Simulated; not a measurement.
# As under changes of volume

One of the cells (19.764 Å³/atom); the others are scaled copies at fixed shape and fractional positions:

```
As
1.0
     2.70368    0.00000    0.00000
     0.00000    2.70368    0.00000
     0.00000    0.00000    2.70368
As
1
Cartesian
  1.3518 1.3518 1.3518
```

This isn't the form of As at room conditions, which is rhombohedral.

* Program: an electronic-structure code
* Functional: r2SCAN
* Potentials or basis: all-electron LAPW, scalar-relativistic
* Cutoff: 237 eV (chosen from the basis error)
* Basis error allowed: 0.001 eV/atom
* k mesh: 10 × 10 × 10
* Occupations: fermi-dirac, width 0.05 eV
* Spin: no spin polarisation

```tsv
volume (Å³/atom)	energy over the lowest point (meV/atom)	pressure (GPa)
18.578	20.66	6.2
18.973	8.38	3.8
19.368	1.70	1.7
19.764	0.00	-0.2
20.159	?	?
20.554	9.13	-3.3
20.949	18.98	-4.7
```

Question: What does the run at 20.159 Å³/atom give?

Answer: Energy over the lowest point 2.67 meV/atom; pressure -1.9 GPa.

Worked out: A Birch-Murnaghan fit of order 3 (a polynomial in V^(-2/3)) to the other rows has its minimum at 19.71 Å³/atom with B0 = V·E''(V) = 90 GPa and B' = 5.4. It gives 2.65 meV/atom at 20.159 Å³/atom, against the run's 2.67, and -dE/dV = -1.9 GPa, against -1.9.

Energies are extrapolated to zero smearing.

Run times: 7 timed runs behind this (r2SCAN single point) took 3.8 to 4.9 s of wall time each (median 4.3 s), on one thread of AMD EPYC 7R43 (Zen 3). Launch command: `dft run input.yaml --threads 1 --pin off --max-ram 3072MiB --backend cpu --events-out ev --progress --plain --runs-dir out`. The hosts were shared with other jobs. The program was a development build.
